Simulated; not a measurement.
**Stiffness of ZrPt from strained cells**

```
CELL_PARAMETERS angstrom
3.36011 0.00000 0.00000
0.00000 3.36011 0.00000
0.00000 0.00000 3.36011
ATOMIC_POSITIONS crystal
Zr 0.50000 0.50000 0.50000
Pt 0.00000 0.00000 0.00000
```

Atoms are numbered in the order listed.

The conventional cell has a = 3.360 Å, b = 3.360 Å, c = 3.360 Å, α = 90.00°, β = 90.00°, γ = 90.00°. Zr (atom 1) is surrounded by 8 Pt at 2.91 Å. Pt (atom 2) is surrounded by 8 Zr at 2.91 Å.

The cell is the one relaxed in the Materials Project (mp-11554), not relaxed further here; entries there can be hypothetical.

Spin–orbit coupling is left out, though it moves levels of the heavy atoms by tenths of an eV or more.

All numbers below come from DFT, PBE, all-electron LAPW, scalar-relativistic.

Sampling and basis: a Γ-centred 10×10×10 k mesh, Fermi–Dirac smearing of 0.05 eV, basis error target 1 meV/atom, no spin polarisation.

The unstrained cell is at -0.81 GPa. Large strains and very small stresses are left out. Each strain is applied once, with fractional coordinates held (clamped ions), and σ below is the change of stress, positive in tension. One finite strain gives stress–strain coefficients at this pressure with an error of the order of the strain times third-order constants, a few per cent for each per cent of strain. In a metal the k mesh adds noise of tens of per cent to soft shears.

Question: Estimate the stiffness probed by this change, and the stress that it gives: xy engineering shear strain of +1 %.

Answer: σxy = 0.32 GPa and γxy = 2εxy = 0.0100, so C44 (clamped ions) = σxy/γxy = 32 GPa.

Question: Estimate the stiffness probed by this change, and the stress that it gives: z strained by -1.5 % at fixed volume.

Answer: σzz − σxx = -1.10 GPa and εzz − εxx = -0.0226, so C11 − C12 = (σzz − σxx)/(εzz − εxx) = 49 GPa.

Question: Scaling the volume by 0.9800 and 1.0200 gives 2.65 GPa and -3.91 GPa. Combine this with the best C11 − C12 to estimate C11 and C12.

Answer: B = −ΔP/Δln V = 164.1 GPa = (C11 + 2 C12)/3; with C11 − C12 = 48.8 GPa, C11 = B + (2/3)(C11 − C12) = 197 GPa and C12 = B − (C11 − C12)/3 = 148 GPa.

Cost: 5 timed runs behind this (inputs of 2 atoms) took 24 to 86 s of wall time each (median 38 s), on one thread of Arm Neoverse V1 or Arm Neoverse V2. Launch command: `dft run input.yaml --threads 1 --pin off --max-ram 2048MiB --backend cpu --events-out ev --progress --plain --runs-dir out`. The hosts were shared, so the times are rough. The program was a development build.
